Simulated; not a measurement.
Sb:

```
Sb
1.0
     3.12240    0.00000    0.00000
     0.00000    4.34752    0.00000
    -0.03891    0.00000    4.40585
Sb
2
Direct
  0.01139 0.25000 0.24117
  0.98861 0.75000 0.75883
```

This isn't the form of Sb at room conditions, which is rhombohedral.

Base run:

| Property | Result |
| --- | --- |
| Program | unnamed code |
| Functional | PBEsol |
| Potentials or basis | all-electron LAPW, scalar-relativistic |
| Cutoff | 205 eV (chosen from the basis error) |
| Basis error allowed | 0.001 eV/atom |
| k mesh | 9 × 6 × 6 |
| Occupations | fermi-dirac, width 0.05 eV |
| Spin | no spin polarisation |

Its results: pressure -2.2 GPa; largest force 0.046 eV/Å.

**Question.** The run is repeated on the same cell with these changes: functional from PBEsol to r2SCAN. What comes out?

**Answer.** Pressure -0.8 GPa; largest force 0.046 eV/Å.

Wall time of the runs with 2 atoms in the input: PBEsol band structure, 32 s; r2SCAN band structure, 41 s. They ran on one thread of Arm Neoverse V2. Each time covers all that its run computed. The hosts were shared with other jobs. The program was a development build.
